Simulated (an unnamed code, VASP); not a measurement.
**ScAl: VASP beside the unnamed code**

```xyz
2
Lattice="3.3703 0.0000 0.0000 0.0000 3.3703 0.0000 0.0000 0.0000 3.3703" Properties=species:S:1:pos:R:3 pbc="T T T"
Sc    1.7209    1.7063    1.6769
Al    0.0852   -0.0014   -0.0350
```

Change from the starting cell: atoms moved at random, drawn with an rms of 0.05 Å.

Alike in both runs: task single point; functional PBE; k mesh 8 × 8 × 8; occupations fermi-dirac, width 0.05 eV; no spin polarisation.

|  | VASP | unnamed code |
| --- | --- | --- |
| version | VASP 6.6.1 | unnamed code |
| potentials or method | VASP PAW PBE potentials, release 64 (Sc_sv, Al) | unnamed-code PAW |
| plane-wave cutoff (eV) | 520 | 420 |
| valence electrons in the cell | 14 | 14 |

|  | VASP | unnamed code | unnamed code less VASP |
| --- | --- | --- | --- |
| gap on the k mesh at the Fermi level (eV) | none | none | - |
| pressure (GPa) | 0.8 | 0.7 | -0.09 |
| largest component of the traceless stress (GPa) | 0.07 | 0.07 | 0.000 |
| rms of the force components (eV/Å) | 0.174 | 0.173 | -0.0008 |

Atom by atom the forces differ by 0.001 eV/Å (rms over components). A gap of «none» marks a metal or a gap that the smearing closes.

How long it took:

|  | VASP | unnamed code |
| --- | --- | --- |
| wall time | not given | 4 s |
| run on | 1 core | 2 threads |
| processor | Intel Xeon Platinum 8488C (Sapphire Rapids) | Intel Xeon Platinum 8375C (Ice Lake) |
| launch command | `mpirun -np 1 vasp_std > vasp.out` | `dft run input.yaml --threads 2 --pin off --max-ram 5120MiB --backend cpu --events-out ev --progress --plain --runs-dir out` |

Each time is that of a single run on a shared host, so it is rough. A time includes anything else that the run computed. The unnamed code was a development build. These times show the scale of the cost.
